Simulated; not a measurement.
All-electron card of Ca

```
Ca
1.0
     0.00000    2.78841    2.78841
     2.78841    0.00000    2.78841
     2.78841    2.78841    0.00000
Ca
1
Direct
  0.00000 0.00000 0.00000
```

Structure from Materials Project entry mp-45 (possibly hypothetical), not relaxed further.

Computed with DFT, r2SCAN, all-electron LAPW, scalar-relativistic.

Sampling and basis: a Γ-centred 13×13×13 k mesh, Fermi–Dirac smearing of 0.05 eV, basis error target 0.5 meV/atom, no spin polarisation.

| Quantity | Value |
| --- | --- |
| Density of states at the Fermi level (0.2 eV bin) | 1.20 states/eV per cell |
| Volume per atom | 43.36 Å³ |

Q: Pressure at this cell: what does the calculation give?

A: -0.10 GPa.

Q: Predict this quantity. Band gap.

A: None at this level of theory (metallic, semimetallic, or a small gap that the functional closes).

Timing: the run behind this took 4.1 s of wall time on one thread of Intel Xeon 6975P-C (Granite Rapids), with a peak memory of 0.31 GiB. The host was shared, and the program was a development build.
